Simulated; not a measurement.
Input and command of a plane-wave DFT calculation:

```yaml
crystal:
  lattice:
    - [4.8190155455, -0.0490913004, 0.0959910335]
    - [0.0490913004, -4.81861764, -0.0522621828]
    - [-0.0959910335, -0.0522621828, -5.1774240137]
  atoms:
    - { symbol: Zr, position: [0.0079033851, -0.0145824629, 0.004964832] }
    - { symbol: Zr, position: [0.5314392532, 0.4549543297, -0.0038260766] }
    - { symbol: Zr, position: [0.5501074034, 0.0678202346, 0.48590757] }
    - { symbol: Zr, position: [-0.0180424465, 0.5382863721, 0.5612966296] }
    - { symbol: O, position: [0.2312114924, 0.1992381574, 0.1736966938] }
    - { symbol: O, position: [0.7289627191, 0.7782402985, 0.2240219901] }
    - { symbol: O, position: [0.6662379132, 0.3231815532, 0.7162317329] }
    - { symbol: O, position: [0.280942199, 0.6935044797, 0.7150748889] }
    - { symbol: O, position: [0.7291846426, 0.7360142856, 0.7816279338] }
    - { symbol: O, position: [0.3235614293, 0.2661331861, 0.7855152971] }
    - { symbol: O, position: [0.2187925478, 0.7623863022, 0.2803117731] }
    - { symbol: O, position: [0.7496994615, 0.1948232638, 0.2751767353] }
basis:
  ecutwfc: 500
kpoints:
  mp_grid: { grid: [6, 6, 6] }
hamiltonian:
  xc: r2scan
scf:
  occupations: { method: gaussian, width: 0.05 }
output:
  forces: true
  stress: true
  eigenvalues: true
```

```bash
dft run input.yaml --threads 2 --pin off --max-ram 5120MiB --backend cpu --events-out ev --progress --plain --runs-dir out
```

Processor: Intel(R) Xeon(R) Processor @ 2.50GHz (Skylake/Cascade Lake), 2 threads, on a host shared with other jobs.

How long does it run, and how much memory does it take?

About 2.4 min on 2 threads of Intel(R) Xeon(R) Processor @ 2.50GHz (Skylake/Cascade Lake), on a shared host, peak memory 1.1 GiB. 
